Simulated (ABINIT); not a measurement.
The system is ErBi.

```xyz
2
Lattice="0.0000 3.0930 3.0930 3.0930 0.0000 3.0930 3.0930 3.0930 0.0000" Properties=species:S:1:pos:R:3 pbc="T T T"
Bi    0.0000    0.0000    0.0000
Er    3.0930    3.0930    3.0930
```

Base run:

* Program: ABINIT 10.8.3 (patched build)
* Functional: PBEsol
* Potentials or basis: JTH PAW PBE v2.0
* Cutoff: 599 eV
* k mesh: 5 × 5 × 5
* Occupations: fermi-dirac, width 0.05 eV
* Spin: collinear spin, ferromagnetic start
* Starting moments: [0.0, 3.0] μB

Its results: band gap on the k mesh none (metal or under the smearing width); pressure 2.8 GPa; net moment -2.65 μB per cell; site moments Bi -0.02; Er -2.58 μB.

Task: The run is repeated on the same cell with these changes: k mesh from 5 × 5 × 5 to 3 × 3 × 3. What comes out?

Result: Band gap on the k mesh none (metal or under the smearing width); pressure 2.5 GPa; net moment -0.08 μB per cell; site moments Bi +0.01; Er -0.10 μB.

Caveats: some runs use coarse meshes; the magnetic or orbital state may not be the lowest; the PAW data sets were made with another functional, which shifts forces and pressure a little; spin-orbit coupling is left out, which moves the levels of the heavy elements; without U or exact exchange the f levels are misplaced, which can close gaps and shift moments and volumes.

Time and hardware: of two timed runs behind this (PBEsol single point; inputs of 2 atoms), the shorter took 2.4 min of wall time and the longer 5 min, on one thread of Arm Neoverse V1. Launch command: `abinit run.abi > log 2>&1`. The hosts were shared, so the times are rough.
